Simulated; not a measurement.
Crystal: LiCu2P2.

```
CELL_PARAMETERS angstrom
-1.94350 1.94350 4.77500
1.94350 -1.94350 4.77500
1.94350 1.94350 -4.77500
ATOMIC_POSITIONS crystal
Cu 0.25000 0.75000 0.50000
Cu 0.75000 0.25000 0.50000
P 0.61200 0.61200 0.00000
P 0.38800 0.38800 0.00000
Li 0.00000 0.00000 0.00000
```

Base run:

- Program: an electronic-structure code
- Functional: r2SCAN
- Potentials or basis: built-in PAW
- Cutoff: 500 eV
- Density cutoff: 2000 eV
- k mesh: 10 × 10 × 10
- Occupations: fermi-dirac, width 0.05 eV
- Spin: no spin polarisation
- Hubbard terms: Cu d U = 1 eV

Its results: band gap on the k mesh none (metal or under the smearing width); pressure -1.8 GPa; largest force 0.178 eV/Å.

Problem. After a change of settings the same cell gave: band gap on the k mesh none (metal or under the smearing width); pressure -0.9 GPa; largest force 0.142 eV/Å. Which change was it?
A. hubbard terms from Cu d U = 1 eV to Cu d U = 4 eV
B. hubbard terms from Cu d U = 1 eV to none; hubbard projectors from ortho-atomic (the default) to none
C. hubbard terms from Cu d U = 1 eV to Cu d U = 8 eV

Solution. A.

Caveats: U without spin polarisation on a metal has little footing; the PAW data sets come from PBE, with cores solved anew for the run's functional, which leaves a small shift of forces and pressure; the U is typed as a test and isn't derived for this compound.

Not every run made on this cell is shown here.

Wall time of the runs with 5 atoms in the input: r2SCAN+U band structure (7 runs), 15 to 23 s each; r2SCAN band structure, 18 s. They ran on 2 threads of Intel Xeon 6975P-C (Granite Rapids). Launch command: `dft run input.yaml --threads 2 --pin off --max-ram 5632MiB --backend cpu --events-out ev --progress --plain --runs-dir out`. The times give a sense of scale, and aren't a controlled comparison. The hosts were shared, and the program was a development build.
